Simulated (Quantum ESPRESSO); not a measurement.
# TiP (P6_3/mmc) in Quantum ESPRESSO: equation of state

How stiff is TiP in PBE, and what volume does it want? The cell is scaled to several volumes.

Program: Quantum ESPRESSO 7.5. These are calculated values, not measurements. Logs are shortened: lines on timing, memory, paths and dates and some standing lists are left out, and cuts for length are marked.

### Step 1. The crystal as given

Symmetry: P6_3/mmc, No. 194, hexagonal system. Conventional cell: a = 4.234 Å, b = 4.234 Å, c = 4.871 Å, α = 90.00°, β = 90.00°, γ = 120.00°. Ti (site symmetry -6m2) is surrounded by 5 P at 2.44 Å. Around P (site symmetry -6m2) lie 5 Ti at 2.44 Å.

The cell comes from a database or a generator and needn't be the stable form of this composition.

### Step 2. Single point, PBE, 17.77 Å³/atom

Input file pw.in:

```
&CONTROL
  calculation = 'scf'
  prefix = 'pwscf'
  outdir = './tmp'
  pseudo_dir = './pseudo'
  tprnfor = .true.
  tstress = .true.
  disk_io = 'nowf'
/
&SYSTEM
  ibrav = 0
  nat = 4
  ntyp = 2
  ecutwfc = 55
  ecutrho = 440
  nbnd = 25
  occupations = 'smearing'
  smearing = 'fd'
  degauss = 0.00367493
/
&ELECTRONS
  conv_thr = 8d-10
  electron_maxstep = 120
  mixing_beta = 0.5
/
ATOMIC_SPECIES
Ti    47.8670 ti_pbe_v1.4.uspp.F.UPF
P     30.9738 P.pbe-n-rrkjus_psl.1.0.0.UPF
CELL_PARAMETERS angstrom
   4.1474795839    0.0000000000    0.0000000000
  -2.0737397919    3.5918226813    0.0000000000
   0.0000000000    0.0000000000    4.7714894870
ATOMIC_POSITIONS crystal
Ti     0.3333333333    0.6666666667    0.2500000000
Ti     0.6666666667    0.3333333333    0.7500000000
P      0.6666666667    0.3333333333    0.2500000000
P      0.3333333333    0.6666666667    0.7500000000
K_POINTS automatic
7 7 6 0 0 0
```

Potentials or basis: SSSP 1.3 efficiency PBE.

Started as:

```sh
$ OMP_NUM_THREADS=1 pw.x -in pw.in > pw.out
```

pw.out:

```text
This program is part of the open-source Quantum ESPRESSO suite
     for quantum simulation of materials; please cite
[... 9 lines left out ...]
     --------------------
     sticks:   dense  smooth     PW     G-vecs:    dense   smooth      PW
     Sum        1879     931    265                74707    26461    4091

     Using Slab Decomposition

     bravais-lattice index     =            0
     lattice parameter (alat)  =       7.8376  a.u.
     unit-cell volume          =     479.6779 (a.u.)^3
     number of atoms/cell      =            4
     number of atomic types    =            2
     number of electrons       =        34.00
     number of Kohn-Sham states=           25
     kinetic-energy cutoff     =      55.0000  Ry
     charge density cutoff     =     440.0000  Ry
     scf convergence threshold =      8.0E-10
     mixing beta               =       0.5000
     number of iterations used =            8  plain     mixing
     Exchange-correlation= PBE
                           (   1   4   3   4   0   0   0)

     celldm(1)=   7.837601  celldm(2)=   0.000000  celldm(3)=   0.000000
     celldm(4)=   0.000000  celldm(5)=   0.000000  celldm(6)=   0.000000

     crystal axes: (cart. coord. in units of alat)
               a(1) = (   1.000000   0.000000   0.000000 )
               a(2) = (  -0.500000   0.866025   0.000000 )
               a(3) = (   0.000000   0.000000   1.150455 )

     reciprocal axes: (cart. coord. in units 2 pi/alat)
               b(1) = (  1.000000  0.577350 -0.000000 )
               b(2) = (  0.000000  1.154701  0.000000 )
               b(3) = (  0.000000 -0.000000  0.869221 )

     PseudoPot. # 1 for Ti read from file:
     ti_pbe_v1.4.uspp.F.UPF
     Pseudo is Ultrasoft + core correction, Zval = 12.0
     Generated by new atomic code, or converted to UPF format
     Using radial grid of  851 points,  6 beta functions with:
                l(1) =   0
                l(2) =   0
                l(3) =   1
                l(4) =   1
                l(5) =   2
                l(6) =   2
     Q(r) pseudized with  6 coefficients,  rinner =    1.000   1.000   1.000
                                                       1.000   1.000

     PseudoPot. # 2 for P  read from file:
     P.pbe-n-rrkjus_psl.1.0.0.UPF
     Pseudo is Ultrasoft + core correction, Zval =  5.0
     Generated using "atomic" code by A. Dal Corso  v.5.1
     Using radial grid of 1147 points,  6 beta functions with:
                l(1) =   0
                l(2) =   0
                l(3) =   1
                l(4) =   1
                l(5) =   2
                l(6) =   2
     Q(r) pseudized with 0 coefficients

     atomic species   valence    mass     pseudopotential
     Ti               12.00    47.86700     Ti( 1.00)
     P                 5.00    30.97380     P ( 1.00)

     24 Sym. Ops., with inversion, found (12 have fractional translation)

   Cartesian axes

     site n.     atom                  positions (alat units)
         1        Ti     tau(   1) = (  -0.0000000   0.5773503   0.2876138  )
         2        Ti     tau(   2) = (   0.5000000   0.2886751   0.8628414  )
         3        P      tau(   3) = (   0.5000000   0.2886751   0.2876138  )
         4        P      tau(   4) = (  -0.0000000   0.5773503   0.8628414  )

     number of k points=    32  Fermi-Dirac smearing, width (Ry)=  0.0037
                       cart. coord. in units 2pi/alat
        k(    1) = (   0.0000000   0.0000000   0.0000000), wk =   0.0068027
        k(    2) = (   0.0000000   0.0000000   0.1448702), wk =   0.0136054
        k(    3) = (   0.0000000   0.0000000   0.2897404), wk =   0.0136054
        k(    4) = (   0.0000000   0.0000000  -0.4346106), wk =   0.0068027
        k(    5) = (   0.0000000   0.1649572   0.0000000), wk =   0.0408163
        k(    6) = (   0.0000000   0.1649572   0.1448702), wk =   0.0816327
[... 24 lines left out ...]
        k(   31) = (   0.2857143   0.4948717   0.2897404), wk =   0.0816327
        k(   32) = (   0.2857143   0.4948717  -0.4346106), wk =   0.0408163

     Dense  grid:    74707 G-vectors     FFT dimensions: (  54,  54,  64)

     Smooth grid:    26461 G-vectors     FFT dimensions: (  40,  40,  48)

     Check: negative core charge=   -0.000003

     Initial potential from superposition of free atoms

     starting charge      31.9996, renormalised to      34.0000

     negative rho (up, down):  2.445E-03 0.000E+00
     Starting wfcs are   28 randomized atomic wfcs

     Self-consistent Calculation

     iteration #  1     ecut=    55.00 Ry     beta= 0.50
     Davidson diagonalization with overlap
     ethr =  1.00E-02,  avg # of iterations =  4.2

     negative rho (up, down):  2.950E-03 0.000E+00

     total energy              =    -266.54245285 Ry
     estimated scf accuracy    <       0.79080811 Ry

     iteration #  2     ecut=    55.00 Ry     beta= 0.50
     Davidson diagonalization with overlap
     ethr =  2.33E-03,  avg # of iterations =  3.8

     negative rho (up, down):  1.389E-03 0.000E+00

     total energy              =    -266.69485875 Ry
     estimated scf accuracy    <       0.84928903 Ry

     iteration #  3     ecut=    55.00 Ry     beta= 0.50
     Davidson diagonalization with overlap
     ethr =  2.33E-03,  avg # of iterations =  2.5

     negative rho (up, down):  9.150E-04 0.000E+00

     total energy              =    -266.85234586 Ry
     estimated scf accuracy    <       0.01072213 Ry

     iteration #  4     ecut=    55.00 Ry     beta= 0.50
     Davidson diagonalization with overlap
     ethr =  3.15E-05,  avg # of iterations =  6.1

     negative rho (up, down):  9.166E-04 0.000E+00

     total energy              =    -266.85786957 Ry
     estimated scf accuracy    <       0.00269752 Ry

     iteration #  5     ecut=    55.00 Ry     beta= 0.50
     Davidson diagonalization with overlap
     ethr =  7.93E-06,  avg # of iterations =  2.2

     negative rho (up, down):  9.064E-04 0.000E+00

     total energy              =    -266.85791034 Ry
     estimated scf accuracy    <       0.00035529 Ry
[... 19 lines left out ...]
     iteration #  8     ecut=    55.00 Ry     beta= 0.50
     Davidson diagonalization with overlap
     ethr =  4.28E-09,  avg # of iterations =  4.2

     negative rho (up, down):  9.031E-04 0.000E+00

     total energy              =    -266.85804621 Ry
     estimated scf accuracy    <       0.00000004 Ry

     iteration #  9     ecut=    55.00 Ry     beta= 0.50
     Davidson diagonalization with overlap
     ethr =  1.14E-10,  avg # of iterations =  4.5

     negative rho (up, down):  9.032E-04 0.000E+00

     total energy              =    -266.85804622 Ry
     estimated scf accuracy    <       0.00000005 Ry

     iteration # 10     ecut=    55.00 Ry     beta= 0.50
     Davidson diagonalization with overlap
     ethr =  1.14E-10,  avg # of iterations =  2.9

     negative rho (up, down):  9.032E-04 0.000E+00

     total energy              =    -266.85804623 Ry
     estimated scf accuracy    <          2.0E-09 Ry

     iteration # 11     ecut=    55.00 Ry     beta= 0.50
     Davidson diagonalization with overlap
     ethr =  5.78E-12,  avg # of iterations =  2.3

     negative rho (up, down):  9.032E-04 0.000E+00

     End of self-consistent calculation

          k = 0.0000 0.0000 0.0000 (  3309 PWs)   bands (ev):

   -46.5562 -46.5338 -22.9026 -22.9026 -22.8992 -22.8465 -22.8465 -22.7618
    -1.7510   0.4987   6.3210   6.9506   6.9506   7.5527   7.5527   9.9023
     9.9023  10.4809  11.3244  11.9893  11.9893  13.5666  14.1438  14.1438
    15.0442

          k = 0.0000 0.0000 0.1449 (  3315 PWs)   bands (ev):

   -46.5547 -46.5353 -22.8989 -22.8989 -22.8916 -22.8503 -22.8503 -22.7727
    -1.5778   0.4269   6.1368   6.9191   6.9191   7.3844   7.3844   9.3162
    10.2463  10.2463  11.9900  12.0881  12.0881  14.1600  14.1600  14.2516
    15.1955

          k = 0.0000 0.0000 0.2897 (  3291 PWs)   bands (ev):

   -46.5505 -46.5393 -22.8886 -22.8886 -22.8697 -22.8605 -22.8605 -22.8011
    -1.0999   0.1232   6.0551   6.8764   6.8764   7.1005   7.1005   7.7875
    10.9993  10.9993  12.1443  12.1443  12.6797  14.2394  14.3341  14.3341
    15.3984

          k = 0.0000 0.0000-0.4346 (  3334 PWs)   bands (ev):

   -46.5449 -46.5449 -22.8745 -22.8745 -22.8745 -22.8745 -22.8370 -22.8370
    -0.4535  -0.4535   6.6083   6.6083   6.9182   6.9182   6.9182   6.9182
    11.7524  11.7524  11.7524  11.7524  13.4347  13.4347  14.8445  14.8445
    14.8445

          k = 0.0000 0.1650 0.0000 (  3294 PWs)   bands (ev):

   -46.5550 -46.5346 -22.9053 -22.9048 -22.8929 -22.8521 -22.8456 -22.7676
    -1.5941   0.4972   6.4008   6.7720   6.9565   7.3923   7.8170   9.3890
     9.7748  10.6914  11.6888  12.1034  12.1444  13.1755  13.5338  13.5941
    14.7935

          k = 0.0000 0.1650 0.1449 (  3298 PWs)   bands (ev):

   -46.5536 -46.5360 -22.9094 -22.9013 -22.8781 -22.8580 -22.8496 -22.7752
    -1.4235   0.4481   6.0483   6.8750   6.9375   7.2395   7.5987   8.9492
    10.1532  10.4640  12.1681  12.1683  12.3158  13.2558  13.5846  14.1635
    14.8343

          k = 0.0000 0.1650 0.2897 (  3310 PWs)   bands (ev):

   -46.5498 -46.5396 -22.9059 -22.8903 -22.8736 -22.8605 -22.8518 -22.7954
    -0.9549   0.1988   5.7882   6.7086   6.9267   7.0648   7.2473   7.8433
    10.9280  10.9927  12.1265  12.1670  12.9535  13.4007  13.8526  14.5978
    14.8123
[... 143 lines left out ...]
   -46.5439 -46.5439 -22.9353 -22.9353 -22.8818 -22.8818 -22.7928 -22.7928
     0.3109   0.3109   5.0768   5.0768   7.0738   7.0738   7.8112   7.8112
    10.5108  10.5108  11.6400  11.6400  12.5835  12.5835  12.9051  12.9051
    15.6104

          k = 0.2857 0.4949 0.0000 (  3307 PWs)   bands (ev):

   -46.5461 -46.5420 -22.9251 -22.8988 -22.8850 -22.8443 -22.8417 -22.8163
    -0.4028   0.0492   6.0494   7.0731   7.2675   7.5415   7.7314   8.8431
     9.5582   9.7653  11.3092  11.5874  11.6914  12.5218  12.7028  12.7506
    13.3236

          k = 0.2857 0.4949 0.1449 (  3299 PWs)   bands (ev):

   -46.5458 -46.5422 -22.9199 -22.9131 -22.8993 -22.8497 -22.8262 -22.8058
    -0.2688   0.1456   6.0705   6.2598   6.7793   7.7104   8.0783   8.1582
     9.8279  10.2994  11.2311  11.5990  11.8225  12.5130  12.5995  12.6989
    14.0787

          k = 0.2857 0.4949 0.2897 (  3295 PWs)   bands (ev):

   -46.5449 -46.5429 -22.9310 -22.9230 -22.9043 -22.8644 -22.8037 -22.7925
     0.0585   0.3330   5.4202   5.6408   6.4684   7.3877   7.8621   8.0519
    10.0177  10.6563  11.4915  11.8597  12.1946  12.5502  12.6390  12.7536
    15.2984

          k = 0.2857 0.4949-0.4346 (  3282 PWs)   bands (ev):

   -46.5439 -46.5439 -22.9352 -22.9352 -22.8845 -22.8845 -22.7911 -22.7911
     0.3417   0.3417   5.1594   5.1594   6.8141   6.8141   7.9288   7.9288
    10.3329  10.3329  11.9073  11.9073  12.5449  12.5449  12.7379  12.7379
    15.9466

     the Fermi energy is    10.5264 ev

!    total energy              =    -266.85804623 Ry
     estimated scf accuracy    <          1.9E-11 Ry
     smearing contrib. (-TS)   =      -0.00203765 Ry
     internal energy E=F+TS    =    -266.85600859 Ry

     The total energy is F=E-TS. E is the sum of the following terms:
     one-electron contribution =    -114.85800508 Ry
     hartree contribution      =      68.67407509 Ry
     xc contribution           =     -45.17707182 Ry
     ewald contribution        =    -175.49500679 Ry

     convergence has been achieved in  11 iterations

     negative rho (up, down):  9.032E-04 0.000E+00

     Forces acting on atoms (cartesian axes, Ry/au):

     atom    1 type  1   force =    -0.00000000   -0.00000000    0.00000000
     atom    2 type  1   force =     0.00000000    0.00000000   -0.00000000
     atom    3 type  2   force =     0.00000000    0.00000000   -0.00000000
     atom    4 type  2   force =     0.00000000    0.00000000   -0.00000000

     Total force =     0.000000     Total SCF correction =     0.000000

     Computing stress (Cartesian axis) and pressure

     negative rho (up, down):  9.032E-04 0.000E+00
          total   stress  (Ry/bohr**3)                   (kbar)     P=       74.51
   0.00047874  -0.00000000   0.00000000           70.42       -0.00        0.00
  -0.00000000   0.00047874  -0.00000000           -0.00       70.42       -0.00
   0.00000000   0.00000000   0.00056197            0.00        0.00       82.67

=------------------------------------------------------------------------------=
   JOB DONE.
=------------------------------------------------------------------------------=
```

Run time: 41 s. Hardware: 1 thread of Intel Xeon 6975P-C (Granite Rapids), shared host; peak memory 0.34 GiB.

Results:

```yaml
Free_energy: -3630.7887 eV
Pressure: 7.5 GPa
Band_gap_on_the_k_mesh: none (metal or under the smearing width)
```

### Step 3. Single point, PBE, 18.15 Å³/atom

pw.in, as its differences from that of step 2:

```diff
@@ -29,5 +29,5 @@
 CELL_PARAMETERS angstrom
-   4.1474795839    0.0000000000    0.0000000000
-  -2.0737397919    3.5918226813    0.0000000000
-   0.0000000000    0.0000000000    4.7714894870
+   4.1766881489    0.0000000000    0.0000000000
+  -2.0883440744    3.6171180406    0.0000000000
+   0.0000000000    0.0000000000    4.8050926328
 ATOMIC_POSITIONS crystal
```

Potentials or basis: SSSP 1.3 efficiency PBE.

Started as:

```sh
$ OMP_NUM_THREADS=1 pw.x -in pw.in > pw.out
```

It took 38 s on 1 thread of Intel Xeon 6975P-C (Granite Rapids), shared host; peak memory 0.35 GiB.

The run converged. Its results:

| Property | Result |
| --- | --- |
| Free energy | -3630.8460 eV |
| Pressure | 4.7 GPa |
| Band gap on the k mesh | none (metal or under the smearing width) |

### Step 4. Single point, PBE, 18.53 Å³/atom

pw.in, as its differences from that of step 3:

```diff
@@ -29,5 +29,5 @@
 CELL_PARAMETERS angstrom
-   4.1766881489    0.0000000000    0.0000000000
-  -2.0883440744    3.6171180406    0.0000000000
-   0.0000000000    0.0000000000    4.8050926328
+   4.2054938050    0.0000000000    0.0000000000
+  -2.1027469025    3.6420644706    0.0000000000
+   0.0000000000    0.0000000000    4.8382322499
 ATOMIC_POSITIONS crystal
```

Started as:

```sh
$ OMP_NUM_THREADS=1 pw.x -in pw.in > pw.out
```

Run time: 42 s. Hardware: 1 thread of Intel Xeon 6975P-C (Granite Rapids), shared host; peak memory 0.36 GiB.

Results (log left out):

* Free energy: -3630.8791 eV
* Pressure: 2.3 GPa
* Band gap on the k mesh: none (metal or under the smearing width)

### Step 5. Single point, PBE, 18.90 Å³/atom

pw.in, as its differences from that of step 4:

```diff
@@ -29,5 +29,5 @@
 CELL_PARAMETERS angstrom
-   4.2054938050    0.0000000000    0.0000000000
-  -2.1027469025    3.6420644706    0.0000000000
-   0.0000000000    0.0000000000    4.8382322499
+   4.2339101657    0.0000000000    0.0000000000
+  -2.1169550828    3.6666737608    0.0000000000
+   0.0000000000    0.0000000000    4.8709240000
 ATOMIC_POSITIONS crystal
```

Started as:

```sh
$ OMP_NUM_THREADS=1 pw.x -in pw.in > pw.out
```

It took 40 s on 1 thread of Intel Xeon 6975P-C (Granite Rapids), shared host; peak memory 0.36 GiB.

The run converged. Its results:

| Property | Result |
| --- | --- |
| Free energy | -3630.8900 eV |
| Pressure | 0.1 GPa |
| Band gap on the k mesh | none (metal or under the smearing width) |

### Step 6. Single point, PBE, 19.28 Å³/atom

pw.in, as its differences from that of step 5:

```diff
@@ -29,5 +29,5 @@
 CELL_PARAMETERS angstrom
-   4.2339101657    0.0000000000    0.0000000000
-  -2.1169550828    3.6666737608    0.0000000000
-   0.0000000000    0.0000000000    4.8709240000
+   4.2619501230    0.0000000000    0.0000000000
+  -2.1309750615    3.6909570762    0.0000000000
+   0.0000000000    0.0000000000    4.9031827149
 ATOMIC_POSITIONS crystal
```

Potentials or basis: SSSP 1.3 efficiency PBE.

Started as:

```sh
$ OMP_NUM_THREADS=1 pw.x -in pw.in > pw.out
```

Wall time 44 s (1 thread of Intel Xeon 6975P-C (Granite Rapids), shared host); peak memory 0.37 GiB.

It converged, with:

```yaml
Free_energy: -3630.8811 eV
Pressure: -1.9 GPa
Band_gap_on_the_k_mesh: none (metal or under the smearing width)
```

### Step 7. Single point, PBE, 19.66 Å³/atom

pw.in, as its differences from that of step 6:

```diff
@@ -29,5 +29,5 @@
 CELL_PARAMETERS angstrom
-   4.2619501230    0.0000000000    0.0000000000
-  -2.1309750615    3.6909570762    0.0000000000
-   0.0000000000    0.0000000000    4.9031827149
+   4.2896258993    0.0000000000    0.0000000000
+  -2.1448129496    3.7149250015    0.0000000000
+   0.0000000000    0.0000000000    4.9350224559
 ATOMIC_POSITIONS crystal
```

Started as:

```sh
$ OMP_NUM_THREADS=1 pw.x -in pw.in > pw.out
```

Run time: 47 s. Hardware: 1 thread of Intel Xeon 6975P-C (Granite Rapids), shared host; peak memory 0.38 GiB.

The run converged. Its results:

```
Free energy            : -3630.8542 eV
Pressure               : -3.7 GPa
Band gap on the k mesh : none (metal or under the smearing width)
```

[end of part 1 of 2]
